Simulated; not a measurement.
# HfS under changes of volume

One of the cells (17.016 Å³/atom); the others are scaled copies at fixed shape and fractional positions:

```
Hf S
1.0
     3.38520    0.00000    0.00000
    -1.69260    2.93167    0.00000
     0.00000    0.00000    3.42924
Hf S
1 1
Direct
  0.00000 0.00000 0.00000
  0.66667 0.33333 0.50000
```

The cell comes from a database or a generator and needn't be the stable form of this composition.

```yaml
Program: an electronic-structure code
Functional: HSE06
Potentials_or_basis: built-in PAW
Cutoff: "420 eV (not typed: the program's choice for these potentials)"
k_mesh: 6 × 6 × 6
Occupations: fermi-dirac, width 0.05 eV
Spin: no spin polarisation
```

```csv
volume (Å³/atom),energy over the lowest point (meV/atom),pressure (GPa)
15.995,34.65,11.5
16.336,14.82,7.2
16.676,?,?
17.016,0.00,0.0
17.357,3.36,-3.1
17.697,12.98,-5.9
18.037,28.19,-8.4
```

Question: What does the run at 16.676 Å³/atom give?

Answer: Energy over the lowest point 3.55 meV/atom; pressure 3.4 GPa.

Worked out: A Birch-Murnaghan fit of order 3 (a polynomial in V^(-2/3)) to the other rows has its minimum at 17.02 Å³/atom with B0 = V·E''(V) = 163 GPa and B' = 4.2 at fixed shape and positions, which overstates the stiffness. It gives 3.57 meV/atom at 16.676 Å³/atom, against the run's 3.55, and -dE/dV = 3.4 GPa, against 3.4.

Energies are extrapolated to zero smearing.

Caveats: some runs use coarse meshes; the PAW data sets come from PBE, with cores solved anew for the run's functional, which leaves a small shift of forces and pressure; the thresholds are loose for stress.

Cost: 7 timed runs behind this (HSE06 single point; inputs of 2 atoms) took 28 to 68 s of wall time each (median 32 s), on one NVIDIA H100 GPU, with 2 threads of AMD EPYC 7R13 (Zen 3). The hosts were shared, and the program was a development build.
